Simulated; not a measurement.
Input of a run:

The input input.yaml:

```yaml
crystal:
  lattice:
    - [0.0, 2.383, 2.383]
    - [2.383, 0.0, 2.383]
    - [2.383, 2.383, 0.0]
  atoms:
    - { symbol: Lu, position: [0.0, 0.0, 0.0] }
    - { symbol: "N", position: [0.5, 0.5, 0.5] }
hamiltonian:
  xc: revpbe
  pseudopotentials: { kind: paw }
kpoints:
  mp_grid: { grid: [10, 10, 10] }
  band_path:
    path:
      - [[0.0, 0.0, 0.0], [0.5, 0.0, 0.5], [0.5, 0.25, 0.75], [0.375, 0.375, 0.75], [0.0, 0.0, 0.0], [0.5, 0.5, 0.5], [0.625, 0.25, 0.625], [0.5, 0.25, 0.75], [0.5, 0.5, 0.5], [0.375, 0.375, 0.75]]
      - [[0.625, 0.25, 0.625], [0.5, 0.0, 0.5]]
    npoints: 14
scf:
  occupations: { method: fermi_dirac, width: 0.05 }
  n_extra_bands: 6
output:
  forces: true
  stress: true
  eigenvalues: true
  fatbands: false
```

Potentials or basis: built-in PAW.

Command:

```bash
$ dft run input.yaml --threads 2 --pin off --max-ram 5632MiB --backend cpu --events-out ev --progress --plain --runs-dir out
```

(1) Predict the band gap on the k mesh.

(2) Predict the pressure.

## Answers

(1) none (metal or under the smearing width).

(2) 2.6 GPa.

Caveat: the pressure holds a Pulay correction of +0.3 GPa for the finite cutoff; spin-orbit coupling is left out, which moves the levels of the heavy elements; the PAW data sets come from PBE, with cores solved anew for the run's functional, which leaves a small shift of forces and pressure.

The revPBE band structure behind this (2 atoms in its input) needed 1.4 s of wall time on 2 threads of Intel Xeon Platinum 8488C (Sapphire Rapids), with a peak memory of 0.37 GiB. The host was shared with other jobs. The program was a development build.
